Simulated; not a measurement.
Zn-67 fingerprints of the forms of Ti3Zn2O8

Computed with an electronic-structure code: DFT, PBE, plane waves and PAW, scalar-relativistic, 420 eV cutoff. Q(Zn-67) = 122.0 mb, I = 5/2. The cells come from the Materials Project (computed, not necessarily observed phases), with the atoms as given. Forces reach 0.2 eV/Å in them. Spin–orbit coupling is left out.

Task: Rank the structures by their largest Zn-67 |C_Q|, smallest first.
A.
Ti3Zn2O8
Space group R-3m:H (No. 166); a = 6.0133, c = 14.3853 Å, γ = 120.00°.

| site | Wyckoff | site symmetry | x | y | z |
| --- | --- | --- | --- | --- | --- |
| Ti | 9d | .2/m | 0.3333 | 0.1667 | 0.1667 |
| Zn | 6c | 3m | 0.0000 | 0.0000 | 0.6156 |
| O6 | 18h | .m | 0.8217 | 0.1783 | 0.4308 |
| O9 | 6c | 3m | 0.0000 | 0.0000 | 0.2432 |
B.
Ti3Zn2O8
Space group C2/m (No. 12); a = 10.4981, b = 5.9912, c = 5.0170 Å, β = 112.45°.

```
site  Wyckoff  site symmetry       x       y       z
 Ti1       2c            2/m  0.0000  0.0000  0.5000
 Ti2       4g              2  0.5000  0.2330  0.0000
  Zn       4i              m  0.7150  0.0000  0.6519
  O6       4i              m  0.3947  0.0000  0.0733
  O8       4i              m  0.8923  0.0000  0.0785
 O10       8j              1  0.6140  0.7270  0.4100
```

Result: B (3.06 MHz), A (4.30 MHz).

Of two timed runs behind this (inputs of 13 atoms), the shorter took 22 s of wall time and the longer 36 s, on one thread of Arm Neoverse V1. Launch command: `dft run input.yaml --threads 1 --pin off --max-ram 2560MiB --backend cpu --events-out ev --progress --plain --runs-dir out`. The hosts were shared, so the times are rough. The program was a development build.
